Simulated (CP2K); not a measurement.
# NiTe2 (Melonite) under changes of volume

One of the cells (22.795 Å³/atom); the others are scaled copies at fixed shape and fractional positions:

```
CELL_PARAMETERS angstrom
3.86100 0.00000 0.00000
-1.93050 3.34372 0.00000
0.00000 0.00000 5.29700
ATOMIC_POSITIONS crystal
Te 0.66667 0.33333 0.75000
Te 0.33333 0.66667 0.25000
Ni 0.00000 0.00000 0.00000
```

* Program: CP2K 2026.2
* Functional: PBE
* Potentials or basis: POTENTIAL_UZH Te GTH-PBE-q6, Ni GTH-PBE-q18; TZVP-MOLOPT-PBE-GTH basis
* Density cutoff: 8844 eV
* k mesh: 8 × 8 × 5
* Occupations: fermi-dirac, width 0.05 eV
* Spin: collinear spin, ferromagnetic start
* Starting moments: [0.0, 0.0, 1.0] μB

```tsv
volume (Å³/atom)	energy over the lowest point (meV/atom)	pressure (GPa)	largest force (eV/Å)
21.427	?	?	?
21.883	35.70	7.1	0.485
22.339	18.53	5.0	0.320
22.795	7.04	3.1	0.169
23.251	0.61	1.4	0.029
23.707	0.00	-0.2	0.098
24.163	1.94	-1.5	0.216
```

**Question.** What does the run at 21.427 Å³/atom give?

**Answer.** Energy over the lowest point 59.68 meV/atom; pressure 9.5 GPa; largest force 0.663 eV/Å.

Worked out: A Birch-Murnaghan fit of order 3 (a polynomial in V^(-2/3)) to the other rows has its minimum at 23.64 Å³/atom with B0 = V·E''(V) = 73 GPa and B' = 6.7 at fixed shape and positions, which overstates the stiffness. It gives 60.24 meV/atom at 21.427 Å³/atom, against the run's 59.68, and -dE/dV = 10.0 GPa, against 9.5.

Energies are extrapolated to zero smearing.

Caveats: with these potentials and basis sets, volumes of gold and of layered tellurides can stand 1.5 % and more from those of plane-wave programs; the basis of atomic orbitals isn't converged, which shifts pressures, moduli and gaps.

Time and hardware: 7 timed runs behind this (PBE single point; inputs of 3 atoms) took 44 s to 2.4 min of wall time each (median 51 s), on one thread of Arm Neoverse V2. Launch command: `OMP_NUM_THREADS=1 cp2k.psmp -i nite2_eos.inp -o nite2_eos.out`. The hosts were shared with other jobs.
